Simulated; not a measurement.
Crystal: ZnSe (Stilleite).

```
Se Zn
1.0
     0.00000    2.83380    2.83380
     2.83380    0.00000    2.83380
     2.83380    2.83380    0.00000
Se Zn
1 1
Cartesian
  4.2507 4.2507 4.2507
  0.0000 0.0000 0.0000
```

Base run:

| Quantity | Value |
| --- | --- |
| Program | unnamed code |
| Functional | PBEsol |
| Potentials or basis | all-electron LAPW, scalar-relativistic |
| Cutoff | 311 eV (chosen from the basis error) |
| Basis error allowed | 0.001 eV/atom |
| k mesh | 8 × 8 × 8 |
| Occupations | fermi-dirac, width 0.05 eV |
| Spin | no spin polarisation |

Its results: band gap on the k mesh 1.17 eV, direct; pressure -1.1 GPa.

The run is repeated on the same cell with these changes: functional from PBEsol to r2SCAN. What comes out?

Band gap on the k mesh 1.87 eV, direct; pressure 0.0 GPa.

r2SCAN gives the wider gap, since meta-GGAs in the generalised Kohn-Sham scheme recover part of the derivative discontinuity.

Wall time of the runs with 2 atoms in the input: r2SCAN band structure, 27 s on one thread of Arm Neoverse V1; PBEsol single point, 27 s on one thread of Arm Neoverse N1. The times give a sense of scale, and aren't a controlled comparison. The hosts were shared with other jobs. The program was a development build.
